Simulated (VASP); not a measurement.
# TiS2: single point with PBE+D3(BJ)

Crystal: TiS2.

```xyz
12
Lattice="0.0000 4.8050 4.8050 4.8050 0.0000 4.8050 4.8050 4.8050 0.0000" Properties=species:S:1:pos:R:3 pbc="T T T"
Ti    3.6037    3.6037    1.2012
Ti    3.6037    1.2012    3.6037
Ti    1.2012    3.6037    3.6037
Ti    1.2012    1.2012    1.2012
S     3.6124    3.6124    3.6124
S     8.4000    6.0149    6.0149
S     6.0149    6.0149    8.4000
S     6.0149    8.4000    6.0149
S     8.4000    8.4000    8.4000
S     3.6124    5.9975    5.9975
S     5.9975    3.6124    5.9975
S     5.9975    5.9975    3.6124
```

Measurements of this composition are mostly on another form, of space group No. 164.

The cell isn't the ideal one: relaxed again under DFT PBE+D3(BJ), scalar-relativistic, plane waves, PAW.

| Property | Result |
| --- | --- |
| Program | VASP 6.6.1 |
| Task | single point |
| Functional | PBE |
| Dispersion | D3(BJ) |
| Potentials or basis | VASP PAW PBE potentials, release 64 (Ti_sv, S) |
| Cutoff | 520 eV |
| k mesh | 6 × 6 × 6 |
| Occupations | gaussian, width 0.1 eV |
| Spin | no spin polarisation |

The pressure is -0.1 GPa, the band gap on the k mesh is none (metal or under the smearing width) and the dispersion energy per atom is -0.398 eV.

Forces on the atoms (eV/Å):
```
Ti   0.000  0.000  0.000
Ti   0.000  0.000  0.000
Ti   0.000  0.000  0.000
Ti   0.000  0.000  0.000
S    0.001  0.001  0.001
S   -0.001  0.001  0.001
S    0.001  0.001 -0.001
S    0.001 -0.001  0.001
S   -0.001 -0.001 -0.001
S    0.001 -0.001 -0.001
S   -0.001  0.001 -0.001
S   -0.001 -0.001  0.001
```

Levels at points of the mesh, in eV from the Fermi level:
| k point | band 45 | band 46 | band 47 | band 48 | band 49 | band 50 | band 51 | band 52 |
| --- | --- | --- | --- | --- | --- | --- | --- | --- |
| (0.00, 0.00, 0.00) | -1.51 | -0.34 | -0.34 | 0.09 | 0.23 | 0.23 | 0.23 | 0.88 |
| (0.50, 0.00, 0.00) | -1.33 | -1.04 | -0.43 | -0.43 | 0.50 | 0.50 | 0.97 | 1.33 |
| (0.50, 0.50, 0.00) | -1.20 | -1.20 | -0.92 | -0.92 | 0.37 | 0.37 | 1.24 | 1.24 |

Run time: 12 min on 1 thread of Intel(R) Xeon(R) 6975P-C (Granite Rapids), on a shared host, peak memory 0.47 GiB.

Caveat: pairwise dispersion overbinds metals, which lowers pressure and volume.
